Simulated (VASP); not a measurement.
From VASP inputs to the unnamed code: H4C (database structure)

INCAR

```
ENCUT = 520
EDIFF = 1E-7
ISIF = 2
NSW = 0
GGA = PE
LWAVE = .FALSE.
LREAL = .FALSE.
ISMEAR = -1
NELM = 120
LCHARG = .FALSE.
LASPH = .TRUE.
NBANDS = 12
SIGMA = 0.02
PREC = Accurate
IBRION = -1
```

KPOINTS

```
KPOINTS created by Atomic Simulation Environment
0
Gamma
8 8 8
0 0 0
```

KPOINTS_OPT

```
special points
4
Reciprocal
0.0000000000 0.0000000000 0.0000000000 1
0.5000000000 -0.5000000000 0.5000000000 1
0.0000000000 0.0000000000 0.5000000000 1
0.2500000000 0.2500000000 0.2500000000 1
```

POSCAR

```
H  C
 1.0000000000000000
    -2.2526877390658888    2.2526877390658888    2.2526877390658888
     2.2526877390658888   -2.2526877390658888    2.2526877390658888
     2.2526877390658888    2.2526877390658888   -2.2526877390658888
 H   C
   4   1
Cartesian
  1.6240248471668810  1.6240248471668810 -1.6240248471668810
 -1.6240248471668810  1.6240248471668810  1.6240248471668810
  1.6240248471668810 -1.6240248471668810  1.6240248471668810
  0.6286628918990079  0.6286628918990079  0.6286628918990079
  0.0000000000000000  0.0000000000000000 -0.0000000000000000
```

VASP ran with the recommended PBE PAW datasets (8 valence electrons in the cell).

Task: Translate these files to an unnamed-code input.

Result: 

```yaml
crystal:
  lattice:
    - [-2.2526877391, 2.2526877391, 2.2526877391]
    - [2.2526877391, -2.2526877391, 2.2526877391]
    - [2.2526877391, 2.2526877391, -2.2526877391]
  atoms:
    - { symbol: H, position: [0.0, 0.0, 0.7209276364] }
    - { symbol: H, position: [0.7209276364, 0.0, 0.0] }
    - { symbol: H, position: [0.0, 0.7209276364, 0.0] }
    - { symbol: H, position: [0.2790723636, 0.2790723636, 0.2790723636] }
    - { symbol: C, position: [0.0, 0.0, 0.0] }
kpoints:
  mp_grid: { grid: [8, 8, 8] }
  band_path:
    path:
      - [0.0, 0.0, 0.0]
      - [0.5, -0.5, 0.5]
      - [0.0, 0.0, 0.5]
      - [0.25, 0.25, 0.25]
    npoints: 1
hamiltonian:
  xc: pbe
scf:
  occupations: { method: fermi_dirac, width: 0.02 }
  n_extra_bands: 5
output:
  forces: true
  stress: true
  eigenvalues: true
```

Other inputs would serve too.

```json
{"": "gap between bands v and c", "VASP": "7.95 eV", "unnamed code": "7.95 eV"}
{"": "least direct gap", "VASP": "7.95 eV", "unnamed code": "7.95 eV"}
{"": "pressure", "VASP": "1.8 GPa", "unnamed code": "2.0 GPa"}
{"": "largest force", "VASP": "0.21 eV/Å", "unnamed code": "0.19 eV/Å"}
```

The two codes use different PAW datasets and cutoffs. VASP's cell holds 8 valence electrons and the unnamed code's 8. The unnamed code's stress includes a Pulay correction; VASP's doesn't.

Run time: the PBE single point behind this (5 atoms in its input) took 16 s of wall time on one MPI rank of Intel Xeon Platinum 8488C. Command: `mpirun -np 1 vasp_std`. The host was shared with other jobs.
